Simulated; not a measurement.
**Notes on ThB2Ru3**

```
Ru B Th
1.0
     5.46843    0.00000    0.00000
    -2.73421    4.73580    0.00000
     0.00000    0.00000    3.03691
Ru B Th
3 2 1
Cartesian
  2.7342 0.0000 1.5185
  1.3671 2.3679 1.5185
  -1.3671 2.3679 1.5185
  -0.0003 3.1574 0.0000
  2.7339 1.5784 0.0000
  0.0000 0.0000 0.0000
```

Level: PBE, collinear spin; 420 eV; 5×5×8 Γ-centred mesh; fermi-dirac occupations (width 0.0123 eV); the program, fixed geometry.

The state carries no moments; the state need not be the lowest.

Electronic structure: It is a metal, with about 3.9 states/eV a cell as the mean within 0.25 eV of the Fermi level, mostly Ru d (66 %) and Th d (13 %).
Contacts: Ru–B at 2.19 Å: least valence density 0.57 e/Å³ and ELF 0.48 there. Th–Th at 3.04 Å: least valence density 0.26 e/Å³ and ELF 0.11 there. Th–Ru at 3.13 Å: least valence density 0.25 e/Å³ and ELF 0.22 there. Both are smooth PAW fields, read partly inside the augmentation spheres.
Stress: The pressure is 10.0 GPa (compression positive), so with the atoms held at these fractions the cell would first expand. The principal stresses 9.1, 10.4, 10.4 GPa differ, so its shape would change too.
Formation energy: -0.49 eV an atom against the elements' usual phases (free molecules for gases, crystals otherwise, with no correction for O₂ or N₂), so it is bound against them; other compounds may still compete. Relaxing would lower it.
Forces: Nearly at rest: the largest force is 0.003 eV/Å.

Origin: a database entry at a rescaled volume.

Run time: the run behind this (6 atoms in its input) needed 71 s on one thread (processor not recorded). The program was a development build.
